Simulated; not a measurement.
The system is YCu.

```
Y Cu
1.0
     3.45812    0.00000    0.00000
     0.00000    3.45812    0.00000
     0.00000    0.00000    3.45812
Y Cu
1 1
Direct
  0.00000 0.00000 0.00000
  0.50000 0.50000 0.50000
```

The cell comes from a database or a generator and needn't be the stable form of this composition.

- Program: an electronic-structure code
- Task: relaxation of cell and atoms
- Functional: PBEsol
- Potentials or basis: all-electron LAPW, scalar-relativistic
- Basis error allowed: 0.001 eV/atom
- k mesh: 8 × 8 × 8
- Occupations: fermi-dirac, width 0.05 eV
- Spin: no spin polarisation

At the start: volume 20.68 Å³/atom.

Task: Where does the relaxation end?

Result: Over 5 steps the energy falls by 4.5 meV/atom and the volume is 20.05 Å³/atom (-3.0 %); space group Pm-3m (No. 221, to 0.05 Å).

The path:
```tsv
step	energy change (eV)	largest force (eV/Å)	volume (Å³)
1	0.0000	0.0000	41.35
2	-0.0055	0.0000	39.36
3	-0.0090	0.0000	40.14
4	-0.0090	0.0000	40.10
5	-0.0090	0.0000	40.10
```

Final structure:
```
CELL_PARAMETERS angstrom
3.42287 0.00000 0.00000
0.00000 3.42287 0.00000
0.00000 0.00000 3.42287
ATOMIC_POSITIONS crystal
Y 0.00000 0.00000 0.00000
Cu 0.50000 0.50000 0.50000
```

Timing: the PBEsol cell relaxation behind this (2 atoms in its input) took 65 s of wall time on one thread of AMD EPYC (Zen 3), with a peak memory of 0.34 GiB. The command was `dft run input.yaml --threads 1 --pin off --max-ram 3072MiB --backend cpu --events-out ev --progress --plain --runs-dir out`. The host was shared with other jobs. The program was a development build.
